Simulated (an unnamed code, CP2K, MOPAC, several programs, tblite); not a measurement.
**Many methods on one cell: K₂TeBr₆ (Fm-3m)**

K₂TeBr₆ (started from an entry of an open crystallographic database), relaxed with r2SCAN+rVV10 in the unnamed code, was computed with several methods. It is cubic, Fm-3m (No. 225); a = 10.616 Å in the conventional setting, 33.23 Å³ an atom. Around K lie 12 Br at 3.75 Å; around Te lie 6 Br at 2.70 Å; around Br lie 1 Te at 2.70 Å and 4 K at 3.75 Å. Calculated for a static, non-magnetic cell.

Space group Fm-3m (No. 225). a = 10.616 Å, b = 10.616 Å, c = 10.616 Å, α = 90.00°, β = 90.00°, γ = 90.00°

| atom | site | symmetry | x | y | z |
| --- | --- | --- | --- | --- | --- |
| K | 8c | -43m | 0.2500 | 0.7500 | 0.7500 |
| Te | 4a | m-3m | 0.0000 | 0.0000 | 0.0000 |
| Br | 24e | 4m.m | 0.2543 | 0.0000 | 0.0000 |

Gaps and times are for a single point on this cell; volume and bulk modulus come from each method's own relaxation or energy curve at fixed shape, which is too stiff where a cell has free coordinates or axes. Times are rough, from shared hosts (Arm Neoverse V1), and each method has its own mesh and cell size. A double dagger marks a value from a curve with shape and coordinates held. PM6 (MOPAC), PM7 (MOPAC), GFN1-xTB (tblite), GFN2-xTB (tblite) treat a cluster of cells at its zone centre, which samples few k points: where these miss a band edge, the gap comes out too large for that reason alone. Gaps from k meshes are read at a limited set of points (mesh, symmetry points, PBE's band edges), so each method's own least gap may be somewhat smaller. xTB and the PM methods were fitted mostly to molecules, and can miss a solid's gap by electronvolts. Minimal bases can be far off for gaps. Curves at held shape can't give the bulk modulus of a layered or molecular crystal, so none is listed. d marks a direct gap, i an indirect one (no mark: not told apart), a dash a value that wasn't computed or didn't pass its checks.

```json
{"method": "GFN1-xTB (tblite)", "kind": "tight binding", "gap (eV)": "2.63", "own volume (Å³/atom)": "31.55‡", "bulk modulus (GPa)": "–", "atoms computed": "36", "processor time": "–"}
{"method": "GFN2-xTB (tblite)", "kind": "tight binding", "gap (eV)": "3.34", "own volume (Å³/atom)": "–", "bulk modulus (GPa)": "–", "atoms computed": "36", "processor time": "–"}
{"method": "PM7 (MOPAC)", "kind": "semi-empirical", "gap (eV)": "5.49", "own volume (Å³/atom)": "–", "bulk modulus (GPa)": "–", "atoms computed": "36", "processor time": "–"}
{"method": "PM6 (MOPAC)", "kind": "semi-empirical", "gap (eV)": "4.16", "own volume (Å³/atom)": "–", "bulk modulus (GPa)": "–", "atoms computed": "36", "processor time": "–"}
{"method": "light PBE (260 eV, its own mesh)", "kind": "light plane-wave", "gap (eV)": "1.80 i", "own volume (Å³/atom)": "–", "bulk modulus (GPa)": "–", "atoms computed": "9", "processor time": "4.2 s"}
{"method": "PBE", "kind": "semilocal", "gap (eV)": "1.80 i", "own volume (Å³/atom)": "–", "bulk modulus (GPa)": "–", "atoms computed": "9", "processor time": "14 s"}
{"method": "PBE/SZV (CP2K)", "kind": "small basis", "gap (eV)": "1.54 i", "own volume (Å³/atom)": "–", "bulk modulus (GPa)": "–", "atoms computed": "9", "processor time": "–"}
{"method": "r2SCAN", "kind": "semilocal", "gap (eV)": "1.99 i", "own volume (Å³/atom)": "–", "bulk modulus (GPa)": "–", "atoms computed": "9", "processor time": "30 s"}
{"method": "PBE/DZVP (CP2K)", "kind": "small basis", "gap (eV)": "1.81 i", "own volume (Å³/atom)": "35.88‡", "bulk modulus (GPa)": "–", "atoms computed": "9", "processor time": "–"}
```

Against r2SCAN (1.99 eV) the nearest gap at the points sampled is that of PBE/DZVP (CP2K) (-0.18 eV) and the farthest that of PM7 (MOPAC) (+3.50 eV). r2SCAN is only a yardstick of convenience: semilocal gaps usually lie below measured ones, which GLLB-SC and hybrids aim to mend.

Runs without a result: GLLB-SC (GPAW) (single point, out of time).

Spin-orbit coupling is left out, which matters wherever the heavy atoms make up the band edges.
